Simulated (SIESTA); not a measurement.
**Si under changes of volume**

One of the cells (18.427 Å³/atom); the others are scaled copies at fixed shape and fractional positions:

```
CELL_PARAMETERS angstrom
-3.32782 3.32782 3.32782
3.32782 -3.32782 3.32782
3.32782 3.32782 -3.32782
ATOMIC_POSITIONS crystal
Si 0.70311 0.70311 0.70311
Si 0.50000 0.00000 0.79689
Si 0.00000 0.79689 0.50000
Si 0.79689 0.50000 0.00000
Si 0.29689 0.29689 0.29689
Si 0.50000 0.00000 0.20311
Si 0.00000 0.20311 0.50000
Si 0.20311 0.50000 0.00000
```

This isn't the form of Si at room conditions, which is diamond.

```yaml
Program: SIESTA 5.4.2
Functional: LDA
Potentials_or_basis: PseudoDojo 0.4 standard (LDA files)
Basis: DZP (energy shift 0.003 Ry)
Grid_cutoff: 500 Ry
Energy_shift: 0.003 Ry
k_mesh: 4 × 4 × 4
Occupations: fermi-dirac, width 0.05 eV
Spin: no spin polarisation
```

```csv
volume (Å³/atom),energy over the lowest point (meV/atom),pressure (GPa),largest force (eV/Å)
17.321,7.30,3.9,0.281
17.690,1.04,1.6,0.178
18.058,0.00,-0.6,0.081
18.427,3.66,-2.5,0.008
18.795,11.53,-4.3,0.091
19.164,23.17,-5.8,0.168
19.532,?,?,?
```

**Question.** What does the run at 19.532 Å³/atom give?

**Answer.** Energy over the lowest point 38.17 meV/atom; pressure -7.2 GPa; largest force 0.240 eV/Å.

Worked out: A Birch-Murnaghan fit of order 3 (a polynomial in V^(-2/3)) to the other rows has its minimum at 17.95 Å³/atom with B0 = V·E''(V) = 102 GPa and B' = 4.3 at fixed shape and positions, which overstates the stiffness. It gives 38.18 meV/atom at 19.532 Å³/atom, against the run's 38.17, and -dE/dV = -7.2 GPa, against -7.2.

Energies are extrapolated to zero smearing.

Caveats: the basis of atomic orbitals isn't converged, which shifts pressures, moduli and gaps.

Time and hardware: 7 timed runs behind this (LDA single point; inputs of 8 atoms) took 50 to 66 s of wall time each (median 56 s), on one thread of Intel Xeon 6975P-C (Granite Rapids). Launch command of the longest: `siesta < Si.fdf > Si.out 2>&1`. The hosts were shared with other jobs.
